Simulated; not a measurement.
Debugging an optical spectrum of Si, space group Fd-3m (unnamed code's Python interface).

Run as a notebook:

```python
from dataclasses import dataclass

import dft as az
from ase import Atoms
import numpy as np
```

```python
@dataclass(frozen=True)
class Options:
    xc: str = 'pbe'
    kmesh: tuple[int, ...] = (6, 6, 6)
    smearing: str = 'Fixed'
```

```python
opts = Options()
```

```python
atoms = Atoms(
    ['Si', 'Si'],
    scaled_positions=[
        (0.75, 0.75, 0.75),
        (0.5, 0.5, 0.5),
    ],
    cell=[
        (0.0, 2.71356, 2.71356),
        (2.71356, 0.0, 2.71356),
        (2.71356, 2.71356, 0.0),
    ],
    pbc=True,
)
si = az.Crystal.from_ase(atoms)
```

```python
si.resolved().tree()['lattice']
```

    ((0.0, 2.71356, 2.71356), (2.71356, 0.0, 2.71356), (2.71356, 2.71356, 0.0))

```python
calc = si.calculation()
calc = calc.functional(opts.xc)
calc = calc.pseudopotentials('paw')
calc = calc.basis(21 * az.Ha)
calc = calc.kpoints(*opts.kmesh)
calc = calc.occupations(opts.smearing)
calc = calc.optics(energy_step=0.1, nscf_kmesh=(8, 8, 8))
done = calc.run(nproc=4, threads=1, backend='cpu')
spectra = done.optics()
energy, filling = np.asarray(spectra.photon_energy_ev), spectra.band_filling
gapped = filling.kind == 'insulating'
eps1 = np.asarray(filling.eps1 if gapped else filling.eps1_interband)[:3].mean(axis=0)
eps2 = np.asarray(filling.eps2 if gapped else filling.eps2_interband)[:3].mean(axis=0)
print('filling:', filling.kind, '- valid up to', round(spectra.valid_up_to_ev, 2), 'eV,', spectra.n_bands, 'bands')
top = min(8, spectra.valid_up_to_ev)
# mean of xx, yy and zz; between bands only where the bands are partly filled
print('E (eV)    eps1      eps2')
for e in np.arange(0.5, top + 0.01, 0.5):
    print(f'{e:5.1f} {np.interp(e, energy, eps1):9.3f} {np.interp(e, energy, eps2):9.3f}')
if gapped:
    print('eps_inf, bands beyond those summed included:', np.round(filling.eps_inf[:3], 3))
print('f-sum electrons:', np.round(filling.get('f_sum_n_eff'), 3))
```

    Traceback (most recent call last):
      File "<cell 6>", line 8, in <module>
        done = calc.run(nproc=4, threads=1, backend='cpu')
    TypeError: Calculation.run() got an unexpected keyword argument 'nproc'

Find the fault and give the corrected session.

The fault: run() has no such keyword. The change:

```diff
--- before
+++ after
@@
 calc = calc.optics(energy_step=0.1, nscf_kmesh=(8, 8, 8))
-done = calc.run(nproc=4, threads=1, backend='cpu')
+done = calc.run(threads=1, backend='cpu')
 spectra = done.optics()
```

Notebook, run cell by cell (the value of a cell's last expression is shown):

(earlier cells as before)

**Cell 6**
```python
calc = si.calculation()
calc = calc.functional(opts.xc)
calc = calc.pseudopotentials('paw')
calc = calc.basis(21 * az.Ha)
calc = calc.kpoints(*opts.kmesh)
calc = calc.occupations(opts.smearing)
calc = calc.optics(energy_step=0.1, nscf_kmesh=(8, 8, 8))
done = calc.run(threads=1, backend='cpu')
spectra = done.optics()
energy, filling = np.asarray(spectra.photon_energy_ev), spectra.band_filling
gapped = filling.kind == 'insulating'
eps1 = np.asarray(filling.eps1 if gapped else filling.eps1_interband)[:3].mean(axis=0)
eps2 = np.asarray(filling.eps2 if gapped else filling.eps2_interband)[:3].mean(axis=0)
print('filling:', filling.kind, '- valid up to', round(spectra.valid_up_to_ev, 2), 'eV,', spectra.n_bands, 'bands')
top = min(8, spectra.valid_up_to_ev)
# mean of xx, yy and zz; between bands only where the bands are partly filled
print('E (eV)    eps1      eps2')
for e in np.arange(0.5, top + 0.01, 0.5):
    print(f'{e:5.1f} {np.interp(e, energy, eps1):9.3f} {np.interp(e, energy, eps2):9.3f}')
if gapped:
    print('eps_inf, bands beyond those summed included:', np.round(filling.eps_inf[:3], 3))
print('f-sum electrons:', np.round(filling.get('f_sum_n_eff'), 3))
```
Output:
```text
filling: insulating - valid up to 3.09 eV, 8 bands
E (eV)    eps1      eps2
  0.5    13.524     0.000
  1.0    14.255     0.000
  1.5    15.735     0.000
  2.0    18.699     0.000
  2.5    27.494     0.417
  3.0    27.437    21.648
eps_inf, bands beyond those summed included: [13.508 13.508 13.508]
f-sum electrons: [6.41 6.41 6.41]
```

Of the deposited cell: the entry's cell lengths or inner coordinates differ somewhat from later room-temperature determinations. Independent-particle spectra on Kohn-Sham bands hold no excitons, and semilocal gaps are too small. Hardware and time: 4.3 s on 1 thread of Intel(R) Xeon(R) Processor @ 2.30GHz, on a shared host, peak memory 0.54 GiB.
